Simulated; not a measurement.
## Cu2SO5, a database entry at a rescaled volume

```
Cu S O
1.0
     4.68774    3.16135    0.00000
     4.68774   -3.16135    0.00000
    -0.59893   -3.16135   -6.45787
Cu S O
4 2 10
Direct
  0.50000 0.00000 0.00000
  0.00000 0.50000 0.00000
  0.85390 0.07210 0.78180
  0.14610 0.92790 0.21820
  0.28670 0.60240 0.68430
  0.71330 0.39760 0.31570
  0.48060 0.70380 0.77680
  0.51940 0.29620 0.22320
  0.83540 0.29470 0.54070
  0.16460 0.70530 0.45930
  0.12970 0.15140 0.97830
  0.87030 0.84860 0.02170
  0.43240 0.30100 0.75020
  0.94880 0.31780 0.24980
  0.56760 0.69900 0.24980
  0.05120 0.68220 0.75020
```

Single point with r2SCAN, no spin polarisation. Cutoff 500 eV, PAW datasets, 4×4×4 Γ-centred k mesh, methfessel-paxton filling (width 0.0672 eV).

(1) What is the formation energy?

(2) Is the cell too large or too small?

(3) Metal or insulator?

(4) Which atom feels the largest force, and which way?

Origin: a database entry at a rescaled volume. Caveats: many states at the Fermi level without spin polarisation, so a magnetic state may lie lower; the k mesh is coarse if the cell is a metal.

## Answers

(1) -1.02 eV an atom against the elements' usual phases (free molecules for gases, crystals otherwise, with no correction for O₂ or N₂), so it is bound against them; other compounds may still compete. Relaxing would lower it.

(2) The pressure is 0.8 GPa (compression positive), so with the atoms held at these fractions the cell would first expand; the forces are large, so a full relaxation may end otherwise. The principal stresses 0.3, 0.8, 1.4 GPa differ, so its shape would change too.

(3) It is a metal on this mesh, though the bands barely overlap, with about 8.6 states/eV a cell as the mean within 0.25 eV of the Fermi level, mostly Cu d (57 %) and O p (36 %).

(4) The largest is on O9 (and as large on other atoms): 0.91 eV/Å, components (0.10, 0.00, -0.91). It makes 172° with the line to a nearest neighbour, S6 at 1.45 Å, pointing away from it.

Time and hardware: the run behind this (16 atoms in its input) took 44 s on one thread (processor not recorded). Launch command: `dft run input.yaml --threads 1 --pin off --max-ram 2560MiB --backend cpu --events-out ev --progress --plain --runs-dir out`. The program was a development build.
